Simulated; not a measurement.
Wanted: the native input for a run.

```
Task                : band structure
Functional          : PBEsol
Potentials or basis : all-electron LAPW, relativistic spinors
Cutoff              : 206 eV (chosen from the basis error)
Basis error allowed : 0.001 eV/atom
k mesh              : 6 × 6 × 6
Occupations         : fermi-dirac, width 0.05 eV
Spin                : spin-orbit coupling, no magnetisation
```

Crystal: MgAu.

```
Au Mg
1.0
     3.25900    0.00000    0.00000
     0.00000    3.25900    0.00000
     0.00000    0.00000    3.25900
Au Mg
1 1
Direct
  0.00000 0.00000 0.00000
  0.50000 0.50000 0.50000
```

These files were run (other wordings do the same):

input.yaml

```yaml
crystal:
  lattice:
    - [3.259, 0.0, 0.0]
    - [0.0, 3.259, 0.0]
    - [0.0, 0.0, 3.259]
  atoms:
    - { symbol: Au, position: [0.0, 0.0, 0.0] }
    - { symbol: Mg, position: [0.5, 0.5, 0.5] }
kpoints:
  mp_grid: { grid: [6, 6, 6] }
  band_path:
    path:
      - [0.0, 0.0, 0.0]
      - [0.0, 0.5, 0.0]
      - [0.5, 0.5, 0.0]
      - [0.0, 0.0, 0.0]
      - [0.5, 0.5, 0.5]
      - [0.0, 0.5, 0.0]
    npoints: 6
scf:
  occupations: { method: fermi_dirac, width: 0.05 }
hamiltonian:
  xc: pbesol
  pseudopotentials: { kind: all_electron, lapw: { basis_error: 0.001 } }
magnetization:
  noncollinear: true
  spin_orbit: true
output:
  forces: true
  stress: true
  eigenvalues: true
```

Potentials or basis: all-electron LAPW, relativistic spinors.

Launch:

```console
$ dft run input.yaml --threads 1 --pin off --max-ram 3072MiB --backend cpu --events-out ev --progress --plain --runs-dir out
```

Results of the run:

* Pressure: -0.4 GPa
* Band gap along the path: none (metal or under the smearing width)

Caveat: the k mesh is thin for a metal, which can move the energy by tens of meV per atom.

Wall time 2.6 min on 1 thread of AMD EPYC (Zen 3), on a shared host, peak memory 0.47 GiB.
